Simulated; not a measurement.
## GaAs: computed properties

Computed with DFT PBE, scalar-relativistic, plane waves, PAW.

Plane waves to 420 eV, a k mesh through Γ of 12×12×6 on the computed 4-atom cell and Gaussian smearing (0.02 eV); no spin polarisation.

The structure is relaxed at this level of theory with its symmetry kept. This wurtzite form isn't the usual stable structure of the compound.

Symmetry: P6_3mc, No. 186, hexagonal system. Conventional cell: a = 4.049 Å, b = 4.049 Å, c = 6.673 Å, α = 90.00°, β = 90.00°, γ = 120.00°. Ga (site symmetry 3m) is surrounded by 4 As at 2.48 to 2.50 Å. As (site symmetry 3m) has 4 Ga at 2.48 to 2.50 Å as nearest neighbours.

```json
{"Volume per atom": "23.69 Å³", "Formation energy from the elements' standard states (uncorrected)": "-0.340 eV/atom", "Kohn–Sham band gap": "0.18 eV", "Löwdin character of the top 1 eV of the valence band": "As 4p 77 %, Ga 4p 21 %", "Löwdin character of the lowest 1 eV of the conduction band": "Ga 4s 29 %, Ga 4p 28 %, As 4p 20 %, As 4s 19 %, unprojected 5 %", "Bader charges (e)": "Ga (2 in the cell) 0.68, As (2 in the cell) -0.68"}
```

Timing: 3 timed runs behind this (inputs of 2 to 4 atoms) took 16 s to 2.3 min of wall time each, on one thread of Arm Neoverse V1 (where recorded). Among them: PBE single point, 2.3 min. Some hosts were shared with other jobs. The program was a development build.
